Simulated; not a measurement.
Write the native input for the program that does the following.

```
Task                                : band structure
Functional                          : PBEsol
Potentials or basis                 : built-in PAW
Cutoff                              : 420 eV (not typed: the program's choice for these potentials)
k mesh                              : 9 × 9 × 1
Occupations                         : fermi-dirac, width 0.05 eV
Spin                                : no spin polarisation
Path                                : [["G", "M", "K", "G", "A", "L", "H", "A"], ["L", "M"], ["K", "H"]]
Points for each segment of the path : 10
```

Slab: MoSe2, a slab with vacuum.

```
Mo Se
1.0
     3.32115    0.00000    0.00000
    -1.66058    2.87620    0.00000
     0.00000    0.00000   36.04450
Mo Se
4 8
Direct
  0.33333 0.66667 0.09444
  0.33333 0.66667 0.71746
  0.66667 0.33333 0.28254
  0.66667 0.33333 0.90556
  0.66667 0.33333 0.04854
  0.66667 0.33333 0.67162
  0.33333 0.66667 0.23664
  0.33333 0.66667 0.85967
  0.66667 0.33333 0.14033
  0.66667 0.33333 0.76336
  0.33333 0.66667 0.32838
  0.33333 0.66667 0.95146
```

One way to write it, as run:

input.yaml

```yaml
crystal:
  lattice:
    - [3.3211509288, 0.0, 0.0]
    - [-1.6605754644, 2.8762010742, 0.0]
    - [0.0, 0.0, 36.0444960177]
  atoms:
    - { symbol: Mo, position: [0.3333333333, 0.6666666667, 0.09443561] }
    - { symbol: Mo, position: [0.3333333333, 0.6666666667, 0.71745769] }
    - { symbol: Mo, position: [0.6666666667, 0.3333333333, 0.28254231] }
    - { symbol: Mo, position: [0.6666666667, 0.3333333333, 0.90556439] }
    - { symbol: Se, position: [0.6666666667, 0.3333333333, 0.04853547] }
    - { symbol: Se, position: [0.6666666667, 0.3333333333, 0.67161691] }
    - { symbol: Se, position: [0.3333333333, 0.6666666667, 0.2366364] }
    - { symbol: Se, position: [0.3333333333, 0.6666666667, 0.85966561] }
    - { symbol: Se, position: [0.6666666667, 0.3333333333, 0.14033439] }
    - { symbol: Se, position: [0.6666666667, 0.3333333333, 0.7633636] }
    - { symbol: Se, position: [0.3333333333, 0.6666666667, 0.32838309] }
    - { symbol: Se, position: [0.3333333333, 0.6666666667, 0.95146453] }
hamiltonian:
  xc: pbesol
  pseudopotentials: { kind: paw }
kpoints:
  mp_grid: { grid: [9, 9, 1] }
  band_path:
    path:
      - [[0.0, 0.0, 0.0], [0.5, 0.0, 0.0], [0.3333333333, 0.3333333333, 0.0], [0.0, 0.0, 0.0], [0.0, 0.0, 0.5], [0.5, 0.0, 0.5], [0.3333333333, 0.3333333333, 0.5], [0.0, 0.0, 0.5]]
      - [[0.5, 0.0, 0.5], [0.5, 0.0, 0.0]]
      - [[0.3333333333, 0.3333333333, 0.0], [0.3333333333, 0.3333333333, 0.5]]
    npoints: 10
scf:
  occupations: { method: fermi_dirac, width: 0.05 }
  n_extra_bands: 30
output:
  forces: true
  stress: true
  eigenvalues: true
  fatbands: true
```

Potentials or basis: built-in PAW.

The run is started by

```sh
$ dft run input.yaml --threads 4 --pin off --max-ram 11264MiB --backend cpu --events-out ev --progress --plain --runs-dir out
```

It gave:

```yaml
Largest_force: 0.142 eV/Å
Band_gap_on_the_k_mesh: 1.17 eV, indirect (least direct gap 1.39 eV)
Band_gap_along_the_path: 1.14 eV, indirect (least direct gap 1.39 eV)
```

Caveat: the PAW data sets come from PBE, with cores solved anew for the run's functional, which leaves a small shift of forces and pressure.

Wall time 77 s on 4 threads of Intel(R) Xeon(R) Processor @ 2.70GHz, on a shared host, peak memory 2.3 GiB.
